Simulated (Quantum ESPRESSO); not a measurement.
## CaOsO3: single point with PBE

CaOsO3:

```
CELL_PARAMETERS angstrom
3.95216 0.00000 0.00000
0.00000 3.95216 0.00000
0.00000 0.00000 3.95216
ATOMIC_POSITIONS crystal
Os 0.50327 0.50312 0.49716
Ca 0.99386 0.99575 0.00033
O 0.00080 0.49415 0.49871
O 0.51732 0.99735 0.51190
O 0.50929 0.50531 0.99168
```

The cell comes from a database or a generator and needn't be the stable form of this composition.

The cell isn't the ideal one: atoms moved at random, drawn with an rms of 0.05 Å.

| Quantity | Value |
| --- | --- |
| Program | Quantum ESPRESSO 7.5 |
| Task | single point |
| Functional | PBE |
| Potentials or basis | SSSP 1.3 efficiency PBE |
| Cutoff | 748 eV |
| Density cutoff | 5987 eV |
| k mesh | 7 × 7 × 7 |
| Occupations | fermi-dirac, width 0.05 eV |
| Spin | no spin polarisation |
| Mixing beta | 0.5 |
| Most SCF iterations | 120 |
| SCF threshold | 1e-09 Ry |

```json
{"Pressure": "-2.5 GPa", "Largest force": "0.682 eV/Å", "Band gap on the k mesh": "none (metal or under the smearing width)"}
```

Forces on the atoms (eV/Å):
```
Os  -0.180 -0.563 -0.342
Ca  -0.107  0.023 -0.068
O    0.335  0.035 -0.083
O   -0.024  0.495 -0.091
O   -0.024  0.010  0.583
```

Stress tensor (GPa, compression positive):
```
-2.96  0.14 -0.05
 0.14 -1.73 -0.02
-0.05 -0.02 -2.86
```

Levels at points of the mesh, in eV from the Fermi level:
```
           k point  band 19  band 20  band 21  band 22  band 23  band 24  band 25  band 26
(0.00, 0.00, 0.00)    -3.70    -3.68    -2.95    -2.92    -2.79     0.59     0.63     1.97
```

It took 5.2 min on 1 thread of Arm Neoverse V1, with other jobs on the host, peak memory 0.88 GiB.

Spin-orbit coupling is left out, which matters for the levels of Os.
